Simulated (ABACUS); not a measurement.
Crystal: TlCl.

```xyz
2
Lattice="0.0000 3.2196 3.2196 3.2196 0.0000 3.2196 3.2196 3.2196 0.0000" Properties=species:S:1:pos:R:3 pbc="T T T"
Tl    0.0000    0.0000    0.0000
Cl    3.2196    3.2196    3.2196
```

The cell comes from a database or a generator and needn't be the stable form of this composition.

| Quantity | Value |
| --- | --- |
| Program | ABACUS 3.10.1 |
| Task | single point |
| Functional | PBE |
| Potentials or basis | PseudoDojo NC SR 0.4.1 PBE standard |
| Cutoff | 1361 eV |
| Density cutoff | 5442 eV |
| Basis | DZP LCAO (the cutoffs set its grid) |
| k mesh | 7 × 7 × 7 |
| Occupations | fermi-dirac, width 0.05 eV |
| Spin | no spin polarisation |

On this cell: pressure 1.3 GPa; largest force zero by symmetry; band gap on the k mesh 2.80 eV, direct.

The same run follows on a disturbed copy (atoms moved at random, drawn with an rms of 0.05 Å):

```xyz
2
Lattice="0.0000 3.2196 3.2196 3.2196 0.0000 3.2196 3.2196 3.2196 0.0000" Properties=species:S:1:pos:R:3 pbc="T T T"
Tl   -0.0150   -0.0442    0.0206
Cl    3.2113    3.2214    3.2508
```

**Question.** What does the disturbed cell give?

**Answer.** The energy moves by +0.6 meV/atom; pressure 1.3 GPa; largest force 0.045 eV/Å; band gap on the k mesh 2.80 eV, direct.

Forces on the atoms (eV/Å):
```
Tl   0.006  0.044  0.010
Cl  -0.006 -0.044 -0.010
```

Caveats: the atomic orbitals were generated for these runs and aren't a published set; spin-orbit coupling is left out, which as a rule narrows the gap of such compounds by several tenths of an eV; an odd mesh through Γ misses points on the zone boundary, where band edges often lie; the basis of atomic orbitals isn't converged, which shifts pressures, moduli and gaps.

Cost: of two timed runs behind this (PBE single point; inputs of 2 atoms), the shorter took 4 s of wall time and the longer 6.1 s, on 4 MPI ranks of AMD EPYC 7B13 (Zen 3). Launch command: `OMP_NUM_THREADS=1 mpirun -np 4 abacus > log`. The hosts were shared with other jobs.
